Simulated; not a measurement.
CaF2 (Pnma): zone-centre phonons and dielectric response

Perturbation theory with PBEsol on the PBEsol cell, ground state and force constants on a 4×6×4 mesh. The values are computed, spin-unpolarised, and not measurements.

It is orthorhombic, Pnma (No. 62); a = 5.905 Å, b = 3.565 Å, c = 6.953 Å in the conventional setting, 12.20 Å³ an atom. Ca has 9 F at 2.29–2.76 Å; F has 5 Ca at 2.33–2.76 Å; F has 4 Ca at 2.29–2.33 Å.

```xyz
12
Lattice="5.9047 0.0000 0.0000 0.0000 3.5654 0.0000 0.0000 0.0000 6.9530" Properties=species:S:1:pos:R:3 pbc="T T T"
Ca    1.4793    0.8913    6.2002
Ca    4.4254    2.6740    0.7528
Ca    4.4316    0.8913    4.2293
Ca    1.4730    2.6740    2.7237
F     2.8447    0.8913    1.1311
F     3.0599    2.6740    5.8219
F     5.7971    0.8913    2.3454
F     0.1076    2.6740    4.6076
F     3.7911    2.6740    2.9498
F     2.1136    0.8913    4.0032
F     0.8387    2.6740    0.5267
F     5.0659    0.8913    6.4263
```

Optical modes without the longitudinal term:
```json
{"ω (cm⁻¹)": "85", "degeneracy": "1", "IR intensity, summed over the level ((D/Å)²/amu)": "0.00"}
{"ω (cm⁻¹)": "104", "degeneracy": "1", "IR intensity, summed over the level ((D/Å)²/amu)": "3.38"}
{"ω (cm⁻¹)": "124", "degeneracy": "1", "IR intensity, summed over the level ((D/Å)²/amu)": "5.77"}
{"ω (cm⁻¹)": "129", "degeneracy": "1", "IR intensity, summed over the level ((D/Å)²/amu)": "0.00"}
{"ω (cm⁻¹)": "130", "degeneracy": "1", "IR intensity, summed over the level ((D/Å)²/amu)": "0.00"}
{"ω (cm⁻¹)": "151", "degeneracy": "1", "IR intensity, summed over the level ((D/Å)²/amu)": "0.00"}
{"ω (cm⁻¹)": "196", "degeneracy": "1", "IR intensity, summed over the level ((D/Å)²/amu)": "20.32"}
{"ω (cm⁻¹)": "197", "degeneracy": "1", "IR intensity, summed over the level ((D/Å)²/amu)": "0.00"}
{"ω (cm⁻¹)": "199", "degeneracy": "1", "IR intensity, summed over the level ((D/Å)²/amu)": "0.00"}
{"ω (cm⁻¹)": "213", "degeneracy": "1", "IR intensity, summed over the level ((D/Å)²/amu)": "0.00"}
{"ω (cm⁻¹)": "213", "degeneracy": "1", "IR intensity, summed over the level ((D/Å)²/amu)": "0.00"}
{"ω (cm⁻¹)": "216", "degeneracy": "1", "IR intensity, summed over the level ((D/Å)²/amu)": "0.00"}
{"ω (cm⁻¹)": "233", "degeneracy": "1", "IR intensity, summed over the level ((D/Å)²/amu)": "0.00"}
{"ω (cm⁻¹)": "234", "degeneracy": "1", "IR intensity, summed over the level ((D/Å)²/amu)": "2.90"}
{"ω (cm⁻¹)": "240", "degeneracy": "1", "IR intensity, summed over the level ((D/Å)²/amu)": "17.29"}
{"ω (cm⁻¹)": "240", "degeneracy": "1", "IR intensity, summed over the level ((D/Å)²/amu)": "0.00"}
{"ω (cm⁻¹)": "255", "degeneracy": "1", "IR intensity, summed over the level ((D/Å)²/amu)": "13.57"}
{"ω (cm⁻¹)": "263", "degeneracy": "1", "IR intensity, summed over the level ((D/Å)²/amu)": "0.00"}
{"ω (cm⁻¹)": "276", "degeneracy": "1", "IR intensity, summed over the level ((D/Å)²/amu)": "3.98"}
{"ω (cm⁻¹)": "284", "degeneracy": "1", "IR intensity, summed over the level ((D/Å)²/amu)": "0.00"}
{"ω (cm⁻¹)": "293", "degeneracy": "1", "IR intensity, summed over the level ((D/Å)²/amu)": "0.00"}
{"ω (cm⁻¹)": "306", "degeneracy": "1", "IR intensity, summed over the level ((D/Å)²/amu)": "0.01"}
{"ω (cm⁻¹)": "312", "degeneracy": "1", "IR intensity, summed over the level ((D/Å)²/amu)": "6.98"}
{"ω (cm⁻¹)": "312", "degeneracy": "1", "IR intensity, summed over the level ((D/Å)²/amu)": "0.00"}
{"ω (cm⁻¹)": "337", "degeneracy": "1", "IR intensity, summed over the level ((D/Å)²/amu)": "0.00"}
{"ω (cm⁻¹)": "338", "degeneracy": "1", "IR intensity, summed over the level ((D/Å)²/amu)": "0.00"}
{"ω (cm⁻¹)": "340", "degeneracy": "1", "IR intensity, summed over the level ((D/Å)²/amu)": "0.00"}
{"ω (cm⁻¹)": "343", "degeneracy": "1", "IR intensity, summed over the level ((D/Å)²/amu)": "4.16"}
{"ω (cm⁻¹)": "345", "degeneracy": "1", "IR intensity, summed over the level ((D/Å)²/amu)": "0.00"}
{"ω (cm⁻¹)": "347", "degeneracy": "1", "IR intensity, summed over the level ((D/Å)²/amu)": "0.00"}
{"ω (cm⁻¹)": "362", "degeneracy": "1", "IR intensity, summed over the level ((D/Å)²/amu)": "3.84"}
{"ω (cm⁻¹)": "386", "degeneracy": "1", "IR intensity, summed over the level ((D/Å)²/amu)": "0.00"}
{"ω (cm⁻¹)": "417", "degeneracy": "1", "IR intensity, summed over the level ((D/Å)²/amu)": "0.14"}
```

The zone-centre optical frequencies run from 85 to 417 cm⁻¹, none imaginary (the rest of the zone wasn't tested). With the long-range field the highest mode reaches 496 cm⁻¹. Of the real levels 12 are infrared active, the strongest at 196 cm⁻¹.

ε∞: 2.48 in all directions. With the ions relaxed, ε⁰ is 13.1, 11.3 and 11.8 along x, y and z. Born charges, averaged over directions: Ca +2.41, F -1.21 e. The program notes that the ground state's band table doesn't vouch for all the bands that the response reads.

For comparison, on the r2SCAN cell the mean ε∞ is 2.33 with r2SCAN (ground state on 4×6×4; least gap 8.73 eV in its run on 4×8×4 and the special points).

Run times: 7 timed runs behind this needed 5.2 to 37 s of wall time each (median 23 s), on one NVIDIA H100 GPU, with 2 threads of AMD EPYC 7R13 (Zen 3). Among them: r2SCAN single point (12 atoms), 5.2 s; PBE band structure (12 atoms), 5.8 s; PBEsol relaxation (12 atoms), 13 s; PBE relaxation (12 atoms), 23 s; r2SCAN relaxation (12 atoms), 30 s; PBEsol phonon run, 30 s. The times give a sense of scale, and aren't a controlled comparison. The hosts were shared with other jobs. The program was a development build.
